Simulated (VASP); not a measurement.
# EuNbO3 (Pm-3m) in VASP: single point with PBE

Aim: the single point of EuNbO3 with PBE.

Everything below comes from runs of VASP 6.6.1. Logs are shortened: lines on timing, memory, paths and dates and some standing lists are left out, and cuts for length are marked.

## 1. Starting point

It takes space group Pm-3m (No. 221, cubic). Conventional cell: a = 4.028 Å, b = 4.028 Å, c = 4.028 Å, α = 90.00°, β = 90.00°, γ = 90.00°. Eu (site symmetry m-3m) is surrounded by 12 O at 2.85 Å. Nb (site symmetry m-3m) has 6 O at 2.01 Å as nearest neighbours. Around O (site symmetry 4/mmm) lie 2 Nb at 2.01 Å.

## 2. Single point, PBE, collinear spin, twin_end start

INCAR

```
SYSTEM = EuNbO3
  PREC = Accurate
  ENCUT = 520
  EDIFF = 1E-6
  ISMEAR = 0
  SIGMA = 0.05
  LREAL = .False.
  LASPH = .True.
  NELM = 150
  ALGO = Normal
  ISIF = 2
  LWAVE = .False.
  LCHARG = .False.
  ISPIN = 2
  MAGMOM = 7.45 -0.06 -0.01 -0.01 -0.01
  LORBIT = 11
  LMAXMIX = 6
  GGA = PE
  NBANDS = 36
```

KPOINTS

```
Automatic mesh
0
Gamma
  5 5 5
  0 0 0
```

POSCAR

```
EuNbO3
1.0
    4.0275309100      0.0000000000      0.0000000000
    0.0000000000      4.0275309100      0.0000000000
    0.0000000000      0.0000000000      4.0275309100
Eu Nb O
1 1 3
Direct
    0.5000000000      0.5000000000      0.5000000000
    0.0000000000      0.0000000000      0.0000000000
    0.5000000000      0.0000000000      0.0000000000
    0.0000000000      0.5000000000      0.0000000000
    0.0000000000      0.0000000000      0.5000000000
```

Potentials or basis: VASP PAW PBE potentials, release 64 (Eu, Nb_sv, O).

The run is started by

```bash
$ cat potpaw_PBE.64/Eu/POTCAR potpaw_PBE.64/Nb_sv/POTCAR potpaw_PBE.64/O/POTCAR > POTCAR
$ mpirun -np 1 vasp_std > vasp.out
```

OUTCAR:

```text
SYSTEM = EuNbO3
   PREC = Accurate
   ENCUT = 520
   EDIFF = 1E-6
   ISMEAR = 0
   LREAL = .False.
   LASPH = .True.
   NELM = 150
   ISIF = 2
   ISPIN = 2
   LORBIT = 11
   GGA = PE

 ion  position               nearest neighbor table
   1  0.500  0.500  0.500-
   2  0.000  0.000  0.000-   3 2.01   4 2.01   5 2.01   5 2.01   4 2.01   3 2.01
   3  0.500  0.000  0.000-   2 2.01   2 2.01
   4  0.000  0.500  0.000-   2 2.01   2 2.01
   5  0.000  0.000  0.500-   2 2.01   2 2.01

  LATTYP: Found a simple cubic cell.
 ALAT       =     4.0275309100

  Lattice vectors:

 A1 = (   4.0275309100,   0.0000000000,   0.0000000000)
 A2 = (   0.0000000000,   4.0275309100,   0.0000000000)
 A3 = (   0.0000000000,   0.0000000000,   4.0275309100)

Analysis of symmetry for initial positions (statically):
=====================================================================
 Subroutine PRICEL returns:
 Original cell was already a primitive cell.

 Routine SETGRP: Setting up the symmetry group for a
 simple cubic supercell.

 Subroutine GETGRP returns: Found 48 space group operations
 (whereof 48 operations were pure point group operations)
 out of a pool of 48 trial point group operations.

The static configuration has the point symmetry O_h .

Analysis of symmetry for dynamics (positions and initial velocities):
=====================================================================
 Subroutine PRICEL returns:
 Original cell was already a primitive cell.

 Routine SETGRP: Setting up the symmetry group for a
 simple cubic supercell.

 Subroutine GETGRP returns: Found 48 space group operations
 (whereof 48 operations were pure point group operations)
 out of a pool of 48 trial point group operations.

The dynamic configuration has the point symmetry O_h .

Analysis of structural, dynamic, and magnetic symmetry:
=====================================================================
 Subroutine PRICEL returns:
 Original cell was already a primitive cell.

 Routine SETGRP: Setting up the symmetry group for a
 simple cubic supercell.

 Subroutine GETGRP returns: Found 48 space group operations
 (whereof 48 operations were pure point group operations)
 out of a pool of 48 trial point group operations.

The overall configuration has the point symmetry O_h .

 Subroutine INISYM returns: Found 48 space group operations
[... 119 lines left out ...]
 spin polarized calculation
 Gauss-broadening in eV      SIGMA  =   0.05
  energy-cutoff  :      520.00
  volume of cell :       65.33
 maximum number of plane-waves:      1791
 NGX is ok and might be reduce to    30
   NGX = 15   NGY = 15   NGZ = 15

 number of electron      47.9999974 magnetization       6.7995136

 Free energy of the ion-electron system (eV)
  ---------------------------------------------------
  ext. energy  EPLUGINS =         0.00000000
  ---------------------------------------------------
  free energy    TOTEN  =       -50.48414401 eV

  energy without entropy =      -50.48346603  energy(sigma->0) =      -50.48380502

 E-fermi :   7.8371     XC(G=0): -11.4927

 val. band max:        7.7786066760   @ k =   0.2000   0.2000   0.0000
 cond. band min:       7.9370501409   @ k =   0.2000   0.2000   0.0000
 fundamental gap:      0.1584434649
 Fermi energy:         7.8370655235

 spin component 1

 k-point     1 :       0.0000    0.0000    0.0000
  band No.  band energies     occupation
      1     -48.8263      1.00000
      2     -34.2084      1.00000
      3     -25.0205      1.00000
      4     -25.0205      1.00000
      5     -25.0205      1.00000
      6     -13.0032      1.00000
[... 379 lines left out ...]
     35      12.1614      0.00000
     36      13.0978      0.00000
 Fermi energy:         7.8370655235

 spin component 2

 k-point     1 :       0.0000    0.0000    0.0000
  band No.  band energies     occupation
      1     -48.8852      1.00000
      2     -31.1103      1.00000
      3     -25.0867      1.00000
      4     -25.0867      1.00000
      5     -25.0867      1.00000
      6     -12.9511      1.00000
[... 379 lines left out ...]
     35      13.3482      0.00000
     36      13.8917      0.00000

------------------------ aborting loop because EDIFF is reached ----------------------------------------

  FORCE on cell =-STRESS in cart. coord.  units (eV):
  Direction    XX          YY          ZZ          XY          YZ          ZX
  --------------------------------------------------------------------------------------
  -------------------------------------------------------------------------------------
  Total        1.4238800      1.4238800      1.4238800     -0.0000000     -0.0000000     -0.0000000
  in kB       34.9194438     34.9194438     34.9194438     -0.0000000     -0.0000000     -0.0000000
  external PRESSURE =      34.9194438 kB  Pullay stress =       0.0000000 kB

 VOLUME and BASIS-vectors are now :
 -----------------------------------------------------------------------------
  energy-cutoff  :      520.00
  volume of cell :       65.33
      direct lattice vectors                 reciprocal lattice vectors
     4.027530910  0.000000000  0.000000000     0.248291080  0.000000000  0.000000000
     0.000000000  4.027530910  0.000000000     0.000000000  0.248291080  0.000000000
     0.000000000  0.000000000  4.027530910     0.000000000  0.000000000  0.248291080

 POSITION                                       TOTAL-FORCE (eV/Angst)
 -----------------------------------------------------------------------------------
      2.01377      2.01377      2.01377         0.000000      0.000000      0.000000
      0.00000      0.00000      0.00000         0.000000      0.000000      0.000000
      2.01377      0.00000      0.00000         0.000000      0.000000      0.000000
      0.00000      2.01377      0.00000         0.000000      0.000000      0.000000
      0.00000      0.00000      2.01377         0.000000      0.000000      0.000000
 -----------------------------------------------------------------------------------
    total drift:                                0.000000     -0.000000      0.000000

  FREE ENERGIE OF THE ION-ELECTRON SYSTEM (eV)
  ---------------------------------------------------
  free  energy   TOTEN  =       -50.4841440126 eV

  energy  without entropy=      -50.4834660285  energy(sigma->0) =      -50.48380502

 total charge

# of ion       s       p       d       f       tot
--------------------------------------------------
    1        2.013   5.764   0.230   6.749  14.756
    2        2.185   6.119   2.270   0.000  10.574
    3        1.562   3.491   0.000   0.000   5.053
    4        1.562   3.491   0.000   0.000   5.053
    5        1.562   3.491   0.000   0.000   5.053
--------------------------------------------------
tot          8.886  22.355   2.500   6.749  40.489

 magnetization (x)

# of ion       s       p       d       f       tot
--------------------------------------------------
    1       -0.018  -0.120   0.043   6.705   6.611
    2       -0.000  -0.000  -0.081   0.000  -0.082
    3        0.000  -0.012   0.000   0.000  -0.012
    4        0.000  -0.012   0.000   0.000  -0.012
    5        0.000  -0.012   0.000   0.000  -0.012
--------------------------------------------------
tot         -0.018  -0.158  -0.038   6.705   6.492
```

Wall time 60 s (1 thread of Intel Xeon Platinum 8488C (Sapphire Rapids), shared host); peak memory 0.22 GiB.

What came out:

```
Free energy                                           : -50.4841 eV
Pressure                                              : 3.5 GPa
Band gap on the k mesh                                : none (metal or under the smearing width)
Net moment                                            : 6.80 μB per cell
Site moments                                          : Eu +6.61; Nb -0.08; O -0.01 μB
Valence electrons inside the program's atomic spheres : Eu 14.76; Nb 10.57; O 5.05
```

Caveat: spin-orbit coupling is left out, which moves the levels of the heavy elements; the cell was measured hot, at 500 K; a cell with one magnetic atom can't hold antiferromagnetic order, which such compounds often take; without U or exact exchange the f levels are misplaced, which can shift volumes. The state reached can hang on the start; a lower one may exist.
